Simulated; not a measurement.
The cell is COD entry 7222657, as deposited and not checked against the literature; nothing was relaxed.

CaCu2Si2: DFT, PBE, PAW with the program's default frozen-core files, scalar-relativistic.

```yaml
crystal:
  lattice:
    - [-2.02, 2.02, 5.0]
    - [2.02, -2.02, 5.0]
    - [2.02, 2.02, -5.0]
  atoms:
    - { symbol: Ca, position: [0.0, 0.0, 0.0] }
    - { symbol: Si, position: [0.384, 0.384, 0.0] }
    - { symbol: Si, position: [0.616, 0.616, 0.0] }
    - { symbol: Cu, position: [0.75, 0.25, 0.5] }
    - { symbol: Cu, position: [0.25, 0.75, 0.5] }
kpoints:
  mp_grid: { grid: [9, 9, 12] }
  band_path:
    path:
      - [0.0, 0.0, 0.0]
      - [0.0, 0.0, 0.5]
      - [0.25, 0.25, 0.25]
      - [0.0, 0.5, 0.0]
      - [0.0, 0.0, 0.0]
      - [0.5, 0.5, -0.5]
      - [0.290804, 0.709196, -0.290804]
      - [-0.290804, 0.290804, 0.290804]
      - [0.0, 0.0, 0.0]
    npoints: 8
scf:
  occupations: { method: fermi_dirac, width: 0.05 }
hamiltonian:
  xc: pbe
  pseudopotentials: { kind: paw }
output:
  forces: true
  stress: true
  eigenvalues: true
  efg: { contact_densities: true }
  populations: true
  bader: true
  dos: { projected: true, de: 0.2, e_range: [-14, 8] }
```

Output:

```
Warning: crystal.symmetry: narrowed to the stabiliser of the k-point mesh — unitary ops 16 → 4; excluded 12 operations that carry a point of the 9×9×12 mesh (shift [0, 0, 0]) off the mesh (the run samples exactly the mesh kpoints.mp_grid names, as under crystal.symmetry.detect: false, and its converged state has the mesh's symmetry, not the crystal's; ε∞, the Born charges and the force constants of a linear response (`dielectric:` by the response, `phonons.method: dfpt`) are averaged over those of the crystal's operations that the state keeps within a tolerance, where `mesh_tensors`, `unaveraged_element` or `gamma_mean_max_change_ev_ang2` stands beside them; a row that `dielectric.field_direction` solves alone is averaged likewise, with nothing beside; a Γ-centred mesh of equal divisions is mapped onto itself by every operation and keeps the whole group, as does a half-shifted one under kpoints.further_shifts: images)
basis.fft_grid_basis auto: the FFT boxes are laid along the combinations [[1, 0, 1], [0, 1, 1], [0, 0, 1]] of the cell's own vectors, 4.040, 4.040 and 5.759 Å long. The dense box has 30×30×40 points. Along the cell's own vectors, as sized, it would have 40×40×40, 1.78 times as many. Of the 16 symmetry operations that the crystal satisfies within crystal.symmetry.tolerance (time reversal apart; of a slab, those that keep its plane) the dense box along the cell's own vectors carries 16, and the one as laid loses 12 of those. basis.fft_grid_basis: typed keeps the cell's own vectors: state it where this run's energies or levels are differenced outside the engine with another run's, or held beside a run that keeps those vectors.
Engine: dft
Pseudopotentials: kind: paw
Pseudopotential: Ca, paw, valence charge 10, recommended cutoff 420 eV (normal)
Pseudopotential: Si, paw, valence charge 4, recommended cutoff 420 eV (normal)
Pseudopotential: Cu, paw, valence charge 19, recommended cutoff 420 eV (normal)
Functional definition: PBE
  parameter kappa = 0.804
  parameter beta = 0.06672455060314922
  exchange = pbe_x(kappa = kappa, mu = beta*pi^2/3)
  correlation = pbe_c(beta = beta)
Crystal: 5 atoms, lattice volume = 81.608 Å³
Basis set: ecut = 420 eV, 1621 PW (Γ), FFT grids on a1+a3, a2+a3, a3, exchange–correlation on 60×60×80 points (8 copies of the dense FFT grid, shifted against one another)
Bands: 34, of which v1, the nominal top of the filled ones, is band 28 counted from 1 (27 counted from 0)
Symmetry: 4 space group operations
k-points: 275 of 972
Non-local potential: Ca, projectors of the file, l = 0: 3, l = 1: 2, l = 2: 2
Non-local potential: Si, projectors of the file, l = 0: 2, l = 1: 2, l = 2: 2
Non-local potential: Cu, projectors of the file, l = 0: 3, l = 1: 2, l = 2: 3, l = 3: 1
PAW form: soft (Blöchl's): semilocal exchange-correlation on the pseudo side does not see the compensation charge
PAW one-centre angular grid: Ca, 110 points (default); XC on 64 Gauss nodes
PAW one-centre angular grid: Si, 110 points (default); XC on 64 Gauss nodes
PAW one-centre angular grid: Cu, 590 points (default); XC on 64 Gauss nodes
Initial density: superposition of atomic densities (neutral atoms: chi_scale 0, normalization atom), corrected by the library's trained network
Initial wavefunctions: pseudopotential atomic-orbital guess
Functional: x = pbe(κ = 0.804, μ = 0.2195149727645171), c = pbe(β = 0.06672455060314922)
SCF iter   1: F=—  HF=-16340.863398 eV  |F-HF|=—  |Δ(HF+E_count)|=         —  Δρ=2.37e-3  dr2=6.59e-3  ethr=1.77e-3  ⟨swp⟩=7.3  Hψ=43188  notcnv=0  defer=43
preconditioner: auto → Kerker (q_TF=auto, 2.562 Å⁻¹)  [metal: Δε(μ)=0.020 eV  Ē_g=9.829 eV  σ=0.050 eV  W_gap=0.10  n_scr=32 (ndim 8)  ℏωp=25.3 eV  f_vac=0.000  D(μ)=1.50/eV (n_scr^D=10)]
SCF iter   2: F=—  HF=-16340.863672 eV  |F-HF|=—  |Δ(HF+E_count)|=   2.74e-4  Δρ=9.16e-4  dr2=5.26e-4  ethr=1.18e-5  ⟨swp⟩=2.1  Hψ=16772  notcnv=0  defer=139
SCF iter   3: F=—  HF=-16340.863583 eV  |F-HF|=—  |Δ(HF+E_count)|=   8.87e-5  Δρ=4.65e-4  dr2=3.41e-4  ethr=9.40e-7  ⟨swp⟩=2.0  Hψ=12852  notcnv=0  defer=139
SCF iter   4: F=—  HF=-16340.863563 eV  |F-HF|=—  |Δ(HF+E_count)|=   2.02e-5  Δρ=1.57e-4  dr2=4.68e-5  ethr=6.09e-7  ⟨swp⟩=1.9  Hψ=9717  notcnv=0  defer=139
SCF iter   5: F=—  HF=-16340.863565 eV  |F-HF|=—  |Δ(HF+E_count)|=   2.27e-6  Δρ=7.45e-5  dr2=3.23e-6  ethr=8.36e-8  ⟨swp⟩=2.0  Hψ=13092  notcnv=0  defer=139
SCF iter   6: F=—  HF=-16340.863565 eV  |F-HF|=—  |Δ(HF+E_count)|=   4.65e-8  Δρ=1.43e-5  dr2=1.56e-7  ethr=5.76e-9  ⟨swp⟩=2.2  Hψ=12731  notcnv=0  defer=139
SCF iter   7: F=-16340.863565 eV  HF=-16340.863565 eV  |F-HF|=2.56e-8  |Δ(HF+E_count)|=   5.30e-9  Δρ=5.83e-6  dr2=2.90e-8  ethr=1.79e-10  ⟨swp⟩=8.2  Hψ=38391  notcnv=0
SCF 1 converged in 7 iterations: F = -16340.863565 eV  dr2 = 2.90e-8
  greatest PAW one-centre occupation: 1.000 electrons in one spin orbital (limit 2), on the Cu atom at site 4 (counted from 0), in its partial waves of l = 0
NSCF: frozen V_eff on 65 k-points
SCF converged after 7 iterations
Free energy (F): -16340.863565 eV
Harris-Foulkes:  -16340.863565 eV  (|F-HF|=2.56e-8)
Internal energy: -16340.850999 eV  (E = F + TS)
E sigma→0 (E₀):  -16340.857282 eV
Entropy (-TS):   -0.012566 eV (-2.513 meV/atom)
Fermi energy:    10.876649 eV
--- Per-component energies (eV) ---
  E_band       = -1014.755082
  E_kinetic    = 960.562933
  E_local      = -12036.677017  (includes V_loc(G=0)·N_el)
  E_nonlocal   = 888.813152
  E_hartree    = 5318.224431
  E_xc         = -429.131707
  E_vxc        = -499.104384  (∫ρ·V_xc dr)
  E_paw        = -5204.952285  (= ΣΔE_a)
  E_vpaw       = -964.781551  (= ΣTr[D̂ρ^β])
  E_aug_tail   = 0.000547  (compensation charges beyond the density's cutoff)
  E_ewald      = -5837.691053
  E_smearing   = -0.012566  (= −TS)
  E_closure    = -0.000000  (closes the sum)
  Σ components = -16340.863565   (vs F -16340.863565, Δ=0.00e0)
--- Forces (eV/Å), atoms counted from 1 ---
  atom   1  Ca    -0.00000000    -0.00000000     0.00000000
  atom   2  Si    -0.00426462    -0.00426462    -0.51937492
  atom   3  Si     0.00426462     0.00426462     0.51937492
  atom   4  Cu    -0.00571425     0.00571425     0.00000000
  atom   5  Cu     0.00571425    -0.00571425     0.00000000
  max |Σ_I F_I| component: 1.11e-16 eV/Å
--- Stress (GPa, compression-positive) ---
        0.113320      -0.089121       0.013704
       -0.089121       0.113320       0.013704
        0.013704       0.013704       0.282234
  P = ⅓ Tr σ = 0.1696 GPa (1.696 kbar)
--- PAW observables at the nuclei: V_zz in 10²¹ V/m², potentials from the cell's mean, atoms counted from 1 ---
  atom   1  Ca V_zz =    +0.505108   η = 0.0439   by run symmetry: allowed
            electrostatic potential = -2217.681336 V   contact ρ = 41253.443956 e/Å³
  atom   2  Si V_zz =    +0.108294   η = 0.8000   by run symmetry: allowed
            electrostatic potential = -1362.554083 V   contact ρ = 12811.281086 e/Å³
  atom   3  Si V_zz =    +0.108294   η = 0.8000   by run symmetry: allowed
            electrostatic potential = -1362.554083 V   contact ρ = 12811.281086 e/Å³
  atom   4  Cu V_zz =    -0.064674   η = 0.7279   by run symmetry: allowed
            electrostatic potential = -3756.338348 V   contact ρ = 147563.783830 e/Å³
  atom   5  Cu V_zz =    -0.064674   η = 0.7279   by run symmetry: allowed
            electrostatic potential = -3756.338348 V   contact ρ = 147563.783830 e/Å³
--- Band table (eV; the first three rows and the last of 275) ---
  k-point 0: bands = ["-102.1608", "-102.1592", "-59.5492", "-59.5469", "-59.5148", "-59.5147", "-59.5015", "-59.5015", "-29.3380", "-10.4141", "-10.3844", "-10.3832", "0.2441", "4.3711", "5.3022", "6.8710", "6.8716", "7.0368", "7.6013", "7.7543", "7.7544", "7.8812", "8.1192", "8.1521", "8.5425", "9.8873", "9.8884", "11.6072", "11.7584", "11.7597", "13.6615", "14.6345", "14.8097", "15.2277"]
  k-point 1: bands = ["-102.1608", "-102.1592", "-59.5491", "-59.5470", "-59.5148", "-59.5138", "-59.5025", "-59.5014", "-29.3375", "-10.4129", "-10.3903", "-10.3875", "0.3539", "4.3596", "5.3843", "6.7843", "6.9010", "7.0825", "7.4657", "7.7203", "7.8647", "7.9605", "8.1023", "8.1186", "8.3719", "9.6692", "9.7823", "10.7934", "11.3111", "12.7461", "14.2859", "14.6399", "14.9545", "15.8502"]
  k-point 2: bands = ["-102.1606", "-102.1594", "-59.5489", "-59.5472", "-59.5150", "-59.5112", "-59.5052", "-59.5012", "-29.3361", "-10.4097", "-10.4054", "-10.3993", "0.6639", "4.3350", "5.5768", "6.6135", "6.9864", "7.1747", "7.3557", "7.4711", "7.8321", "8.0298", "8.0312", "8.0336", "8.2468", "9.4038", "9.5246", "10.0761", "10.6425", "13.9398", "14.7688", "15.0858", "15.6660", "15.7415"]
  k-point 274: bands = ["-102.1608", "-102.1592", "-59.5492", "-59.5469", "-59.5148", "-59.5143", "-59.5019", "-59.5015", "-29.3376", "-10.4221", "-10.3865", "-10.3860", "1.5040", "1.7483", "6.2293", "6.9245", "6.9623", "7.0681", "7.3092", "7.5610", "7.6298", "7.7370", "8.1390", "8.4621", "9.2854", "9.3415", "10.8990", "11.7466", "13.4226", "13.4730", "13.5696", "14.4288", "14.5554", "15.2687"]
--- Löwdin populations: 5 sites ---
  site symbol       q [e]
     0     Ca      8.3812
     1     Si      4.9993
     2     Si      4.9993
     3     Cu     18.4416
     4     Cu     18.4416
  spilling = 0.013159 (of n_electrons = 56.000000)
--- Bader charges: 5 sites ---
  site symbol  charge [e]  shift [e]
     0     Ca      1.3279     0.0000
     1     Si     -0.4175     0.0063
     2     Si     -0.4175     0.0063
     3     Cu     -0.2465     0.0063
     4     Cu     -0.2465     0.0063
  estimated error of the sums over rays = 4.8e-4 e
```

populations.tsv:

```
# site	symbol	l	j	q
# orbitals = lowdin
# n_electrons = 56.000000
# spilling = 0.013159
0	Ca	0_3S	-	1.985113
0	Ca	0_4S	-	0.405553
0	Ca	1_3P	-	5.990585
1	Si	0_3S	-	1.453242
1	Si	1_3P	-	3.546098
2	Si	0_3S	-	1.453242
2	Si	1_3P	-	3.546098
3	Cu	0_3S	-	1.992292
3	Cu	0_4S	-	0.729319
3	Cu	1_3P	-	5.997025
3	Cu	2_3D	-	9.722946
4	Cu	0_3S	-	1.992292
4	Cu	0_4S	-	0.729319
4	Cu	1_3P	-	5.997025
4	Cu	2_3D	-	9.722946
```

bader_charges.tsv:

```
# site	symbol	x_ang	y_ang	z_ang	partial_charge_e	electrons	volume_ang3	relative_density_drop	shared_charge_e	partial_wave_shift_e
# quadrature_error_electrons = 4.8e-4
0	Ca	0.0000	0.0000	0.0000	1.32793	18.67207	13.15	-	1.32793	0.00000
1	Si	0.0000	0.0000	3.8400	-0.41747	14.41747	19.01	-	-0.41747	0.00628
2	Si	0.0000	0.0000	6.1600	-0.41747	14.41747	19.01	-	-0.41747	0.00628
3	Cu	0.0000	2.0200	2.5000	-0.24648	29.24648	15.22	-	-0.24648	0.00628
4	Cu	2.0200	0.0000	2.5000	-0.24650	29.24650	15.22	-	-0.24650	0.00628
```

The run behind this (5 atoms in its input) took 50 s of wall time on 2 threads (processor not recorded). The program was a development build.
